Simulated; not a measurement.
MnNi3 under changes of volume

One of the cells (11.596 Å³/atom); the others are scaled copies at fixed shape and fractional positions:

```
Ni Mn
1.0
     3.59300    0.00000    0.00000
     0.00000    3.59300    0.00000
     0.00000    0.00000    3.59300
Ni Mn
3 1
Direct
  0.50000 0.50000 0.00000
  0.50000 0.00000 0.50000
  0.00000 0.50000 0.50000
  0.00000 0.00000 0.00000
```

| Property | Result |
| --- | --- |
| Program | unnamed code |
| Functional | LDA |
| Potentials or basis | built-in PAW |
| Cutoff | 420 eV (not typed: the program's choice for these potentials) |
| k mesh | 7 × 7 × 7 |
| Occupations | fermi-dirac, width 0.05 eV |
| Spin | collinear spin, ferromagnetic start |
| Starting moments | [1.0, 1.0, 1.0, 4.0] μB |

| volume (Å³/atom) | energy over the lowest point (meV/atom) | pressure (GPa) | moment (μB per cell) |
| --- | --- | --- | --- |
| 10.900 | 0.00 | -11.3 | 4.32 |
| 11.132 | 18.88 | -14.8 | 4.42 |
| 11.364 | 42.58 | -17.9 | 4.51 |
| 11.596 | 70.46 | -20.6 | 4.60 |
| 11.828 | 101.94 | -22.9 | 4.68 |
| 12.060 | 136.52 | -24.9 | 4.77 |
| 12.292 | ? | ? | ? |

What does the run at 12.292 Å³/atom give?

Energy over the lowest point 173.79 meV/atom; pressure -26.7 GPa; moment 4.85 μB per cell.

Worked out: A Birch-Murnaghan fit of order 3 (a polynomial in V^(-2/3)) to the other rows has no minimum within the range. It gives 173.76 meV/atom at 12.292 Å³/atom, against the run's 173.79, and -dE/dV = -26.5 GPa, against -26.7. A straight line through the other rows of the moment, of slope 0.384 μB per Å³/atom, extrapolates to 4.86 μB, against the run's 4.85.

Energies are extrapolated to zero smearing.

Caveats: the PAW data sets come from PBE, with cores solved anew for the run's functional, which leaves a small shift of forces and pressure.

Time and hardware: 7 timed runs behind this (LDA single point; inputs of 4 atoms) needed 5.9 to 7 s of wall time each (median 6.7 s), on 2 threads of Arm Neoverse V1. Launch command: `dft run input.yaml --threads 2 --pin off --max-ram 5632MiB --backend cpu --events-out ev --progress --plain --runs-dir out`. The hosts were shared, and the program was a development build.
